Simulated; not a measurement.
Settings compared: ScPt₃

The input file (plane waves):

```yaml
crystal:
  lattice:
    - [3.99822, 0.0, 0.0]
    - [0.0, 3.99822, 0.0]
    - [0.0, 0.0, 3.99822]
  atoms:
    - { symbol: Sc, position: [0.0, 0.0, 0.0] }
    - { symbol: Pt, position: [0.0, 0.5, 0.5] }
    - { symbol: Pt, position: [0.5, 0.0, 0.5] }
    - { symbol: Pt, position: [0.5, 0.5, 0.0] }
  symmetry: { tolerance: 0.0003 }
kpoints:
  mp_grid: { grid: [5, 5, 5], shift: [0, 0, 0] }
magnetization:
  spin_polarized: false
scf:
  occupations: { method: fermi_dirac, width: 0.0558 }
hamiltonian:
  pseudopotentials: { kind: paw }
  xc: pbe
basis:
  ecutwfc: 420
output:
  forces: true
  stress: true
  eigenvalues: true
  write_density: true
  write_potential: true
  elf: true
  volumetric_format: npy
relax:
  max_steps: 40
  cell: {}
```

Launch command:

```bash
dft run input.yaml --threads 1 --pin off --max-ram 2560MiB --backend cpu --events-out ev --progress --plain --runs-dir out
```

Origin of the cell: a database entry, scaled a little.

Output of this run (shortened):

```
SCF iter   1: F=—  HF=-39709.059799 eV  Δρ=5.26e-3  dr2=7.23e-3
SCF iter   2: F=—  HF=-39709.062591 eV  Δρ=2.75e-3  dr2=2.07e-3
SCF iter   3: F=—  HF=-39709.062610 eV  Δρ=4.15e-4  dr2=1.60e-4
SCF iter   4: F=—  HF=-39709.062575 eV  Δρ=1.07e-4  dr2=8.39e-6
SCF iter   5: F=—  HF=-39709.062585 eV  Δρ=2.92e-5  dr2=7.34e-7
SCF iter   6: F=-39709.062585 eV  HF=-39709.062585 eV  Δρ=7.19e-6  dr2=2.32e-8
relax step   1: F+E_penalty+E_count = -39709.062585 eV  Δ(F+E_penalty+E_count) = +0.000e0 eV  max|allowed force component| = 0.0 eV/Å  Δτ_max = 0.0000 Å  P = +1.631 GPa  Ω = 63.915 Å³  (6 SCF […]
relax step   2: F+E_penalty+E_count = -39709.056325 eV  Δ(F+E_penalty+E_count) = +6.260e-3 eV  max|allowed force component| = 0.0 eV/Å  Δτ_max = 0.0000 Å  P = -2.769 GPa  Ω = 65.385 Å³  energ […]
relax step   3: F+E_penalty+E_count = -39709.065006 eV  Δ(F+E_penalty+E_count) = -2.421e-3 eV  max|allowed force component| = 0.0 eV/Å  Δτ_max = 0.0000 Å  P = -0.048 GPa  Ω = 64.452 Å³  energ […]
relax step   4: F+E_penalty+E_count = -39709.065218 eV  Δ(F+E_penalty+E_count) = -2.114e-4 eV  max|allowed force component| = 0.0 eV/Å  Δτ_max = 0.0000 Å  P = -0.051 GPa  Ω = 64.452 Å³  stress off target by 5.10e-2 GPa […]
relax step   5: F+E_penalty+E_count = -39709.065227 eV  Δ(F+E_penalty+E_count) = -8.980e-6 eV  max|allowed force component| = 0.0 eV/Å  Δτ_max = 0.0000 Å  P = -0.001 GPa  Ω = 64.435 Å³  energ […]
relax step   6: F+E_penalty+E_count = -39709.065189 eV  Δ(F+E_penalty+E_count) = +3.743e-5 eV  max|allowed force component| = 0.0 eV/Å  Δτ_max = 0.0000 Å  P = -0.000 GPa  Ω = 64.435 Å³  stress off target by 8.55e-5 GPa […]
SCF 6 converged in 7 iterations: F = -39709.065189 eV  dr2 = 5.90e-16
basis re-selected at this cell: Δ(F+E_penalty+E_count) = +3.743e-5 eV, ΔP = +0.001 GPa vs the last step (what re-selecting the basis moved, of the pressure what is left beyond the Pulay corre […]
SCF converged after 7 iterations
Free energy (F): -39709.065189 eV
Harris-Foulkes:  -39709.065189 eV  (|F-HF|=7.28e-12)
Internal energy: -39709.041002 eV  (E = F + TS)
E sigma→0 (E₀):  -39709.053096 eV
Entropy (-TS):   -0.024187 eV (-6.047 meV/atom)
Fermi energy:    19.895818 eV
--- Per-component energies (eV) ---
  E_band       = -615.082363
  E_kinetic    = 2178.096893
  E_local      = -5571.507388  (includes V_loc(G=0)·N_el)
  E_nonlocal   = 678.405406
  E_hartree    = 2061.672378
  E_xc         = -892.986471
  E_vxc        = -1042.044043  (∫ρ·V_xc dr)
  E_paw        = -29316.837348  (= ΣΔE_a)
  E_vpaw       = -981.378609  (= ΣTr[D̂ρ^β])
  E_aug_tail   = 0.000623  (compensation charges beyond the density's cutoff)
  E_ewald      = -8845.885094
  E_smearing   = -0.024187  (= −TS)
  Σ components = -39709.065189   (vs F -39709.065189, Δ=0.00e0)
--- Forces (eV/Å), atoms counted from 1 ---
  atom   1  Sc     0.000000     0.000000     0.000000
  atom   2  Pt    -0.000000     0.000000     0.000000
  atom   3  Pt     0.000000     0.000000     0.000000
  atom   4  Pt     0.000000    -0.000000     0.000000
  max |Σ_I F_I| component: 0.0 eV/Å
--- Stress (GPa, compression-positive) ---
       -0.000086      -0.000000       0.000000
       -0.000000      -0.000086       0.000000
        0.000000       0.000000      -0.000086
  P = ⅓ Tr σ = -0.0001 GPa (-0.001 kbar)
--- Relaxed structure (4 steps of the walk, 3 accepted, 2 SCFs on fresh bases) ---
  F+E_penalty+E_count = -39709.065189 eV   max|allowed force component| = 0.0 eV/Å   (the final SCF, on the basis selected at the relaxed cell)
  cell:  # Å, volume = 64.4355 Å³
    - [4.009052, 0.0, 0.0]
    - [0.0, 4.009052, 0.0]
    - [0.0, 0.0, 4.009052]
  atoms:
    - { symbol: Sc, position: [0.0, 0.0, 0.0] }
    - { symbol: Pt, position: [0.0, 0.500000, 0.500000] }
    - { symbol: Pt, position: [0.500000, 0.0, 0.500000] }
    - { symbol: Pt, position: [0.500000, 0.500000, 0.0] }
```

The same input was run again with these changes:

1. `kpoints.mp_grid.shift` [0, 0, 0] → [0.5, 0.5, 0.5]
2. `kpoints.mp_grid.grid` [5, 5, 5] → [3, 3, 3]; `scf.mixing.algorithm` default → broyden; `scf.mixing.beta` default → 0.7; `hamiltonian.xc` pbe → rpbe
3. `basis.ecutwfc` 420 → "14.7 Ry"; `scf.mixing.algorithm` default → anderson; `scf.mixing.beta` default → 0.1; `scf.mixing.ndim` default → 16
4. `scf.mixing` default → { algorithm: anderson, beta: 0.95, ndim: 1, preconditioner: none }; `scf.max_iter` default → 80

| run | end | SCF iterations | volume (Å³/atom) | max force component (eV/Å) | moment (μB) | ΔE(σ→0) (meV/atom) |
| --- | --- | --- | --- | --- | --- | --- |
| base | converged | 42 | 16.11 | 0.000 | – | 0 |
| 1 | converged | 27 | 16.04 | 0.000 | – | 4.56 |
| 2 | converged | 33 | 16.32 | 0.000 | – | – |
| 3 | relaxation steps ran out | 406 | – | – | – | – |
| 4 | converged | 297 | 16.11 | 0.000 | – | 0.00 |

Energies are compared only where functional, datasets, charge and starting cell are the same.

Not properties of the system: run 2 (too coarse or loose: `kpoints.mp_grid.grid` = [3, 3, 3]).

Caveats of the base run: no moments, though an odd count or open d shells may carry them; no spin-orbit coupling, though heavy elements are present; the k mesh is coarse if the cell is a metal; the relaxation held the start's symmetry, so the end may be a saddle point.

Run 2: forces of this functional can be a tenth off on datasets made under PBE.
Run 4: the program can leave such a cell on a higher state.

Time of the base run: 4 s on 1 thread of AMD EPYC 9R45 96-Core Processor (Zen 5) (shared host), peak memory 0.45 GiB, from the program's own first density.
